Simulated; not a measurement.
**Nb2O5 (C2/m), comparing deformations**

Computed with an electronic-structure code, DFT PBEsol, scalar-relativistic, plane waves, PAW. Settings: plane waves to 420 eV, k-mesh 8×8×8 (Γ-centred), Gaussian smearing 0.05 eV. No spin polarisation. Energies are free energies at this smearing, counted from the undisturbed cell; pressure is positive in compression.

Zero of the scan (relaxed at this level; it needn't be the usual structure):

```xyz
7
Lattice="6.4341 -1.9102 0.0102 6.4341 1.9102 0.0102 -0.0519 0.0000 3.9580" Properties=species:S:1:pos:R:3 pbc="T T T"
Nb   10.9328    0.0000    3.7285
Nb    1.8835    0.0000    0.2499
O    10.9274    0.0000    1.9439
O     1.8889    0.0000    2.0345
O     0.0000    0.0000    0.0000
O     8.8125    0.0000    0.0288
O     4.0038    0.0000    3.9495
```

The cell is strained by ε times a Voigt pattern (xx, yy, zz, yz, xz, xy; engineering shear) with fractional coordinates fixed. τ = (1/V0) dE/dε comes from the stress tensor. Of each scan, only the three points used here are listed.

| pattern | ε | τ (GPa) |
| --- | --- | --- |
| (1, 1, 0, 0, 0, 0) | -0.0250 | -30.36 |
| (1, 1, 0, 0, 0, 0) | 0.0000 | 0.00 |
| (1, 1, 0, 0, 0, 0) | 0.0250 | 23.89 |
| (0, 0, 1, 0, 0, 0) | -0.0250 | -18.08 |
| (0, 0, 1, 0, 0, 0) | 0.0000 | 0.02 |
| (0, 0, 1, 0, 0, 0) | 0.0250 | 14.25 |
| (0, 0, 0, 0, 1, 0) | -0.0250 | -1.44 |
| (0, 0, 0, 0, 1, 0) | 0.0000 | 0.00 |
| (0, 0, 0, 0, 1, 0) | 0.0250 | 1.45 |

Which constants do the scans give, and which deformation costs least for the same size of strain tensor?

The slope dτ/dε at zero (parabola through three points) is pᵀCp: (1, 1, 0, 0, 0, 0) gives C11 + C22 + 2 C12 = 1085 GPa; (0, 0, 1, 0, 0, 0) gives C33 = 647 GPa; (0, 0, 0, 0, 1, 0) gives C55 = 58 GPa. The size of the strain tensor, ε:ε, is ε² times 2.0, 1.0, 0.5. Per unit of it the stiffnesses are 543, 647, 116 GPa, so (0, 0, 0, 0, 1, 0) is the softest of these: at ε:ε = (1 %)² the quadratic term costs 0.50 meV/atom against 2.80 for the stiffest. These are clamped-ion values.

Forces appear on the atoms along this scan, and letting them relax would lower the energy and soften the response.

Cost: 34 of the runs behind this (PBEsol single point; inputs of 7 atoms) took 6.8 to 26 s of wall time each (median 18 s), on 2 threads of Intel Xeon 6975P-C (Granite Rapids) or Intel Xeon at 2.7 GHz. Launch command: `dft run input.yaml --threads 2 --pin off --max-ram 5120MiB --backend cpu --events-out ev --progress --plain --runs-dir out`. The hosts were shared, so the times are rough. The program was a development build.
